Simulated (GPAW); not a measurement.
SiMo3:

```xyz
8
Lattice="4.8890 0.0000 0.0000 0.0000 4.8890 0.0000 0.0000 0.0000 4.8890" Properties=species:S:1:pos:R:3 pbc="T T T"
Mo    0.0000    2.4445    1.2223
Mo    0.0000    2.4445    3.6668
Mo    2.4445    1.2223    0.0000
Mo    3.6668    0.0000    2.4445
Mo    2.4445    3.6668    0.0000
Mo    1.2223    0.0000    2.4445
Si    2.4445    2.4445    2.4445
Si    0.0000    0.0000    0.0000
```

```yaml
Program: GPAW 26.7.0
Task: relaxation of cell and atoms
Functional: PBEsol
Potentials_or_basis: PAW data sets generated in the run's folder for this functional
Cutoff: 600 eV
Basis: pw
k_mesh: 4 × 4 × 4
Occupations: fermi-dirac, width 0.05 eV
Spin: no spin polarisation
```

At the start: pressure -3.6 GPa; volume 14.61 Å³/atom.

Task: How do energy, volume and symmetry change on relaxing?

Result: Over 3 steps the energy falls by 2.1 meV/atom and the volume is 14.40 Å³/atom (-1.4 %); space group Pm-3n (No. 223, to 0.05 Å).

Step by step:
```
step  energy change (eV)  largest force (eV/Å)  pressure (GPa)  volume (Å³)
   1              0.0000                0.0001           -3.62       116.86
   2             -0.0042                0.0001           -3.18       116.65
   3             -0.0171                0.0002            0.05       115.20
```

Final structure:
```cif
data_structure
_symmetry_space_group_name_H-M 'P 1'
_symmetry_Int_Tables_number 1
_cell_length_a 4.8658
_cell_length_b 4.8658
_cell_length_c 4.8658
_cell_angle_alpha 90.000
_cell_angle_beta 90.000
_cell_angle_gamma 90.000
_cell_volume 115.20
loop_
_atom_site_label
_atom_site_type_symbol
_atom_site_fract_x
_atom_site_fract_y
_atom_site_fract_z
_atom_site_occupancy
Mo1 Mo 0.00000 0.50000 0.25000 1
Mo2 Mo 0.00000 0.50000 0.75000 1
Mo3 Mo 0.50000 0.25000 0.00000 1
Mo4 Mo 0.75000 0.00000 0.50000 1
Mo5 Mo 0.50000 0.75000 0.00000 1
Mo6 Mo 0.25000 0.00000 0.50000 1
Si1 Si 0.50000 0.50000 0.50000 1
Si2 Si 0.00000 0.00000 0.00000 1
```

Caveat: the real-space grid changes only in steps as the cell moves.

The PBEsol cell relaxation behind this (8 atoms in its input) took 2 min on one thread of AMD EPYC 7R43 (Zen 3). The host was shared, so the time is rough.
